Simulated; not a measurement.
# RbCl under strain

These are results of an electronic-structure code, DFT PBE, scalar-relativistic, plane waves, PAW, not measurements. Run with 420 eV cutoff, 6×6×6 k-mesh, Gaussian smearing of 0.02 eV, no spin polarisation.

Reference structure (relaxed):

```
Rb Cl
1.0
     3.99848    0.00000    0.00000
     0.00000    3.99848    0.00000
     0.00000    0.00000    3.99848
Rb Cl
1 1
Direct
  0.00000 0.00000 0.00000
  0.50000 0.50000 0.50000
```

Deformation: c alone is stretched, the rest of the cell is held and the atoms relax, all within the symmetry that the strain leaves. Energies are extrapolated to zero smearing. Gaps are Kohn–Sham gaps over the whole zone.

```
strain (%)  ΔE (meV/atom) a (Å) b (Å) c (Å) gap (eV)
      -4.5            8.9  3.998  3.998  3.819      4.81
      -3.0            4.0  3.998  3.998  3.879      4.80
      -1.5            1.0  3.998  3.998  3.938      4.79
      +0.0            0.0  3.998  3.998  3.998      4.77
      +1.5            0.7  3.998  3.998  4.058      4.68
      +3.0            3.2  3.998  3.998  4.118      4.60
      +4.5            7.2  3.998  3.998  4.178      4.51
```

Problem. What stiffness (1/V) d²E/dε² at zero strain does a cubic fit over all points give?

Solution. A cubic fit gives (1/V) d²E/dε² = 40 GPa at zero strain (the elastic constant along c at held a and b).

Problem. How fast does the gap move with strain on either side?

Solution. -15 meV per percent on the compressed side and -55 meV per percent on the stretched side; it is indirect at -1.5 %, indirect at zero and indirect at +1.5 %.

This CsCl-type form isn't the usual stable structure of the compound.

Timing: 14 of the runs behind this (inputs of 2 atoms) took 0.72 to 3.1 s of wall time each (median 1.5 s), on one thread (processor not recorded). The program was a development build.
